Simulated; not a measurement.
## Straining CuCl

These are results of DFT PBE, scalar-relativistic, plane waves, PAW, not measurements. (420 eV cutoff, 12×12×6 k-mesh, Gaussian smearing of 0.02 eV, no spin polarisation)

The relaxed crystal:

```xyz
4
Lattice="3.8182 0.0000 0.0000 -1.9091 3.3066 0.0000 0.0000 0.0000 6.3236" Properties=species:S:1:pos:R:3 pbc="T T T"
Cu    1.9091    1.1022    5.5139
Cu    0.0000    2.2044    2.3521
Cl    1.9091    1.1022    3.1811
Cl    0.0000    2.2044    0.0193
```

Deformation: biaxial strain in the a-b plane, with the length and tilt of c and the atoms relaxed, all within the symmetry that the strain leaves. Energies are extrapolated to zero smearing. Gaps are Kohn–Sham gaps over the whole zone.

| strain (%) | ΔE (meV/atom) | a (Å) | b (Å) | c (Å) | gap (eV) |
| --- | --- | --- | --- | --- | --- |
| -4.5 | 14.6 | 3.646 | 3.646 | 6.634 | 0.71 |
| -3.0 | 6.7 | 3.704 | 3.704 | 6.526 | 0.65 |
| -1.5 | 1.7 | 3.761 | 3.761 | 6.419 | 0.60 |
| +0.0 | 0.0 | 3.818 | 3.818 | 6.324 | 0.56 |
| +1.5 | 1.8 | 3.875 | 3.875 | 6.233 | 0.53 |
| +3.0 | 7.5 | 3.933 | 3.933 | 6.153 | 0.50 |
| +4.5 | 17.0 | 3.990 | 3.990 | 6.078 | 0.47 |

(1) What stiffness (1/V) d²E/dε² at zero strain does a cubic fit over all points give?

(2) How does the free axis c answer a small strain?

(3) How fast does the gap move with strain on either side?

## Answers

(1) A cubic fit gives (1/V) d²E/dε² = 125 GPa at zero strain (twice the biaxial modulus).

(2) Between the innermost points its strain is -0.98 times the applied one.

(3) -27 meV per percent on the compressed side and -20 meV per percent on the stretched side; it is direct at -1.5 %, direct at zero and direct at +1.5 %.

This wurtzite form isn't the usual stable structure of the compound.

Cost: 14 of the runs behind this (inputs of 4 atoms) needed 14 s to 2.3 min of wall time each (median 24 s), on one thread of Arm Neoverse V2 (where recorded). Of these: PBE single point, 14 s; PBE cell relaxation (6 runs), 84 s to 2.3 min each. This isn't a like-for-like benchmark. Some hosts were shared, so the times are rough. The program was a development build.
